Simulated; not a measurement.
**Structure relaxation of NiS**

All numbers below come from DFT PBE, scalar-relativistic, plane waves, PAW. Cutoff 420 eV, Γ-centred k mesh, Gaussian smearing, no spin polarisation in the final step.

The start is a database structure of NiS, space group R3m (No. 160).

```
Ni S
1.0
     4.75214    2.74365    1.04219
    -4.75214    2.74365    1.04219
     0.00000   -5.48730    1.04219
Ni S
3 3
Direct
  0.65963 0.39689 0.39689
  0.39689 0.39689 0.65963
  0.39689 0.65963 0.39689
  0.78348 0.11927 0.11927
  0.11927 0.11927 0.78348
  0.11927 0.78348 0.11927
```

Steps on the 12×12×12 mesh (6 atoms). 4 of 6 steps are shown, and the free energy counts from the last. Trial steps that were taken back and renewals of the plane-wave basis can be among the rows.

```csv
step,ΔF (meV/atom),V (Å³/atom),P (GPa),largest force component (eV/Å)
1,2.9,13.59,2.91,0.204
2,0.8,13.73,1.41,0.107
3,0.1,13.86,0.04,0.016
6,0.0,13.86,0.00,0.002
```

A final relaxation ran on a 12×12×12 mesh. The relaxed crystal, R3m (No. 160):

```
Ni S
1.0
     4.78760    2.76412    1.04731
    -4.78760    2.76412    1.04731
     0.00000   -5.52824    1.04731
Ni S
3 3
Direct
  0.66008 0.39589 0.39589
  0.39589 0.39589 0.66008
  0.39589 0.66008 0.39589
  0.78367 0.11995 0.11995
  0.11995 0.11995 0.78367
  0.11995 0.78367 0.11995
```

- Volume per atom: 13.86 Å³
- Density: 5.44 g/cm³
- Energy over the elements: -0.37 eV/atom
- Gap on the 12×12×12 mesh: 0 eV (a metal)

Energies over the elements count from the elements' standard structures at the same level, with no empirical corrections.

The final run used a 12×12×12 mesh on its 6-atom cell and 0.10 eV smearing. For metals, differences of a few meV/atom aren't resolved.

A structure relaxed within its symmetry needn't be a true minimum.

Cost: 2 runs of about 9.9 core-minutes in all, on Arm Neoverse V1 (shared hosts).